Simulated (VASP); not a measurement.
TiPd:

```
Ti Pd
1.0
     3.18000    0.00000    0.00000
     0.00000    3.18000    0.00000
     0.00000    0.00000    3.18000
Ti Pd
1 1
Direct
  0.45837 0.50440 0.51209
  0.04163 0.99560 0.98791
```

The cell isn't the ideal one: all atoms moved at random, sigma 0.1 Å a component.

| Item | Value |
| --- | --- |
| Program | VASP 6.6.1 |
| Task | relaxation of the atoms |
| Functional | RPBE |
| Potentials or basis | VASP PAW PBE potentials, release 64 (Ti_sv, Pd) |
| Cutoff | 520 eV |
| k mesh | 8 × 8 × 8 |
| Occupations | methfessel-paxton, width 0.2 eV |
| Spin | no spin polarisation |

At the start: pressure 6.4 GPa; volume 16.08 Å³/atom.

Problem. Where does the relaxation end?

Solution. Over 9 steps the energy falls by 66.3 meV/atom; space group Pm-3m (No. 221, to 0.05 Å).

The path:
| step | energy change (eV) | largest force (eV/Å) | pressure (GPa) |
| --- | --- | --- | --- |
| 1 | 0.0000 | 0.9646 | 6.39 |
| 2 | -0.0750 | 0.6389 | 4.52 |
| 3 | -0.1306 | 0.1168 | 3.13 |
| 4 | -0.1324 | 0.0436 | 3.10 |
| 5 | -0.1324 | 0.0451 | 3.09 |
| 6 | -0.1326 | 0.0282 | 3.06 |
| 7 | -0.1327 | 0.0150 | 3.09 |
| 8 | -0.1327 | 0.0150 | 3.09 |
| 9 | -0.1327 | 0.0070 | 3.09 |

Final structure:
```
Ti Pd
1.0
     3.18000    0.00000    0.00000
     0.00000    3.18000    0.00000
     0.00000    0.00000    3.18000
Ti Pd
1 1
Direct
  0.50029 0.49996 0.49990
  0.99971 0.00004 0.00010
```

Caveat: the PAW data sets were made with another functional, which shifts forces and pressure a little.

The RPBE relaxation behind this (2 atoms in its input) took 2.8 min of wall time on one MPI rank of Intel Xeon Platinum 8488C (Sapphire Rapids). The command was `mpirun -np 1 vasp_std > vasp.out`. The host was shared with other jobs, which can slow a run.
